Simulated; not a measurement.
ZnNi: the effect of target pressure

Crystal: ZnNi.

```
Zn Ni
1.0
     2.90830    0.00000    0.00000
     0.00000    2.90830    0.00000
     0.00000    0.00000    2.90830
Zn Ni
1 1
Direct
  0.50000 0.50000 0.50000
  0.00000 0.00000 0.00000
```

Alike in all runs:

```yaml
Program: an electronic-structure code
Task: relaxation of cell and atoms
Functional: r2SCAN
Potentials_or_basis: built-in PAW
Cutoff: "500 eV (not typed: the program's choice for these potentials)"
k_mesh: 9 × 9 × 9
Occupations: fermi-dirac, width 0.05 eV
Spin: collinear spin, ferromagnetic start
Starting_moments: "[0.0, 1.0] μB"
```

Each run relaxes the cell or the atoms first.

```csv
target pressure,relaxed volume (Å³/atom)
0 GPa,11.58
2 GPa,11.45
5 GPa,11.26
10 GPa,10.99
20 GPa,?
30 GPa,10.17
```

Task: What does the run with target pressure 20 GPa give?

Result: Relaxed volume 10.54 Å³/atom.

Worked out: In Murnaghan's law V^(-B') rises as a straight line in P. The other rows fit best with B' = 4.7, V0 = 11.58 Å³/atom and B0 = 167 GPa, which gives 10.53 Å³/atom at 20 GPa, against the run's 10.54.

Caveats: the magnetic or orbital state may not be the lowest; the plane-wave basis is chosen anew once the cell has moved, so the energies of steps on either side of that aren't comparable; the PAW data sets come from PBE, with cores solved anew for the run's functional, which leaves a small shift of forces and pressure; the volume moved by over 15 % (some runs).

Timing: 6 timed runs behind this (r2SCAN cell relaxation; inputs of 2 atoms) needed 30 to 32 s of wall time each (median 31 s), on 2 threads of Arm Neoverse V2. Launch command: `dft run input.yaml --threads 2 --pin off --max-ram 5632MiB --backend cpu --events-out ev --progress --plain --runs-dir out`. The hosts were shared, and the program was a development build.
